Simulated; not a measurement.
**SnO2 (rutile): a single-point run**

The task is a single-point run on SnO2 (rutile). The structure is shown as the input types it.

Method: Kohn-Sham DFT, with the functional, basis and potentials that each input names (as first typed).

1 further run of the same task is left out (it didn't finish). Runs told in other sessions of the task aren't counted.

**Experimental background.**

X-ray diffraction on a spray-pyrolysed film annealed at 850 °C, which its authors take to be free of defects, gives a = 4.7431 Å, c = 3.1935 Å and a cell volume of 71.844 Å³ [2]. A nominally undoped polycrystalline film, evaluated from several diffraction lines, has a = 4.748 ± 0.003 Å and c = 3.191 ± 0.002 Å [5]. The two a values differ by less than twice the quoted error, and both cells are slightly larger than that of the standard powder with which [5] compares its film. Zero-point motion and thermal expansion make the real cell larger than a static one, by roughly a few tenths of a per cent in volume. EXAFS on a bulk reference powder puts the first Sn–O shell at about 2.05 Å [10].

Optical gaps come from Tauc plots of room-temperature film spectra. Undoped sol-gel films on glass give direct gaps of 3.75 eV after calcination at 673 K and 3.93 eV after 773 K [3]. An extrapolation to zero carrier concentration, through degenerate films that include Mn-doped and ion-irradiated material, gives 3.99 eV [2]. All three exceed the usual fundamental gap of roughly 3.6 eV. That gap is direct but dipole-forbidden, so a Tauc plot for allowed transitions tends to read higher, and the calculated absorption onset is a better partner for these values than the smallest band separation. The refractive index of polycrystalline films grown by atomic layer deposition is 2.04–2.06 at 633 nm, from ellipsometry [7].

Raman spectra of a hot-pressed pellet show the E_g mode at about 478 cm⁻¹ and B₂g at about 776 cm⁻¹ [4]. For undoped and Co-doped nanocrystalline films on glass, weak peaks at 452 and 780 cm⁻¹ are given the same assignments [3]; the first is unusually low for E_g, so the pellet value is preferable. With silver nanoparticles on the pellet, an intense peak appears at about 615 cm⁻¹, tentatively assigned to an infrared-active E_u TO mode [4]. Infrared bands lie at 538 and 640 cm⁻¹ in cassiterite powder conditioned in water [6], and at 245, 282.5 and 469 cm⁻¹ in undoped and Al-doped films on silicon [5].

In photoemission, a sintered reference has Sn 3d₅/₂ at 487.1 eV and O 1s at 531.1 eV [9]; their separation, 44.0 eV, does not depend on the energy zero. The valence band edge of an unsputtered film, extrapolated linearly, lies 3.70 ± 0.05 eV below the Fermi level [8]. X-ray absorption of films shows O K peaks at 533.6, 536.3, 537.7 and 539.6 eV, the first assigned to O 2p states mixed with Sn 5s and the others to mixing with Sn 5p; the Sn 3d₅/₂ edge has peaks near 491, 493 and 495 eV [7].

¹¹⁹Sn Mössbauer spectra of a powder give an isomer shift of 0.08 ± 0.01 mm/s relative to BaSnO₃ at 20 K, and a quadrupole splitting of 0.54 ± 0.01 mm/s, smaller than the line width and stable from 20 to 300 K [1]. The absorption area yields a Debye temperature of 382 K for the tin site [1].

Sources

[1] "Debye Temperature Evaluation for Secondary Battery Cathode of α-SnxFe1−xOOH Nanoparticles Derived from the 57Fe- and 119Sn-Mössbauer Spectra" (2024, doi:10.3390/ijms25052488)
[2] "Swift Heavy Ion Irradiation Induced Modifications in Structural, Microstructural, Electrical and Magnetic Properties of Mn Doped $SnO_{2}$ Thin Films" (2015, arXiv:1512.06119)
[3] "The Impact of Co Doping and Annealing Temperature on the Electrochemical Performance and Structural Characteristics of SnO2 Nanoparticulate Photoanodes" (2022, doi:10.3390/ma15196534)
[4] "Surface-enhanced Raman scattering of SnO$_{2}$ bulk material and colloidal solutions" (2011, arXiv:1112.1813)
[5] "SnO2 Films Deposited by Ultrasonic Spray Pyrolysis: Influence of Al Incorporation on the Properties" (2019, doi:10.3390/molecules24152797)
[6] "Inhibition mechanism of Ca2+, Mg2+ and Fe3+ in fine cassiterite flotation using octanohydroxamic acid" (2018, doi:10.1098/rsos.180158)
[7] "Properties of tin oxide films grown by atomic layer deposition from tin tetraiodide and ozone" (2023, doi:10.3762/bjnano.14.89)
[8] "Valence Band Onset and Valence Plasmons of SnO2 and In2-xSnx O3 Thin Films" (2014, arXiv:1406.3211)
[9] "Gas sensing properties of individual SnO2 nanowires and SnO2 sol–gel nanocomposites" (2019, doi:10.3762/bjnano.10.136)
[10] "Identification of Active and Spectator Sn Sites in Sn-β Following Solid-State Stannation, and Consequences for Lewis Acid Catalysis" (2015, doi:10.1002/cctc.201500545)

This is context; the session makes no direct comparison.

### Step 1. The system as given

Symmetry: P4_2/mnm, No. 136, tetragonal system. The conventional cell has a = 4.827 Å, b = 4.827 Å, c = 3.239 Å, α = 90.00°, β = 90.00°, γ = 90.00°. Sn (site symmetry mmm) has 6 O at 2.09 Å in its first shell of neighbours. Around O (site symmetry m2m) lie 3 Sn at 2.09 Å.

Structure file:

```cif
data_structure
_symmetry_space_group_name_H-M 'P4_2/mnm'
_symmetry_Int_Tables_number 136
_cell_length_a 4.8265
_cell_length_b 4.8265
_cell_length_c 3.2392
_cell_angle_alpha 90.000
_cell_angle_beta 90.000
_cell_angle_gamma 90.000
_cell_volume 75.46
loop_
_atom_site_label
_atom_site_type_symbol
_atom_site_symmetry_multiplicity
_atom_site_Wyckoff_symbol
_atom_site_fract_x
_atom_site_fract_y
_atom_site_fract_z
_atom_site_occupancy
Sn1 Sn 2 a 0.00000 0.00000 0.00000 1
O1 O 4 f 0.30652 0.30652 0.00000 1
```

### Step 2. Running it

The input, input.yaml:

```yaml
crystal:
  lattice:
    - [4.8265116508, 0.0, 0.0]
    - [0.0, 4.8265116508, 0.0]
    - [0.0, 0.0, 3.2391527716]
  atoms:
    - { symbol: Sn, position: [0.0, 0.0, 0.0] }
    - { symbol: Sn, position: [0.5, 0.5, 0.5] }
    - { symbol: O, position: [0.3065245299, 0.3065245299, 0.0] }
    - { symbol: O, position: [0.8065245299, 0.1934754701, 0.5] }
    - { symbol: O, position: [0.1934754701, 0.8065245299, 0.5] }
    - { symbol: O, position: [0.6934754701, 0.6934754701, 0.0] }
basis:
  ecutwfc: 420
  ecutrho_ratio: 4
kpoints:
  mp_grid: { grid: [6, 6, 10] }
hamiltonian:
  xc: pbe
  hubbard: { sites: [{ species: O, l: p, u_eff: 20.0 }] }
scf:
  occupations: { method: gaussian, width: 0.05 }
  max_iter: 60
output:
  forces: true
  stress: true
magnetization:
  noncollinear: true
  spin_orbit: true
```

The run is started by

```console
dft run input.yaml --threads 4 --pin off --max-ram 7168MiB --backend cpu --events-out ev --progress --plain --runs-dir out
```

What happens when this is run?

This run ends as converged. It gives a pressure of -22 GPa, which is large.

In the input, hamiltonian.hubbard.sites is [{species: O, l: p, u_eff: 20.0}]. A U of this value distorts the shell's occupations and the levels near the Fermi energy.

Run again and compare: delete hamiltonian.hubbard.sites.

Of two timed runs behind this (inputs of 6 atoms), the shorter needed 28 s of wall time and the longer 2.5 min, on 4 threads of Arm Neoverse V1. The hosts were shared, so the times are rough. The program was a development build.
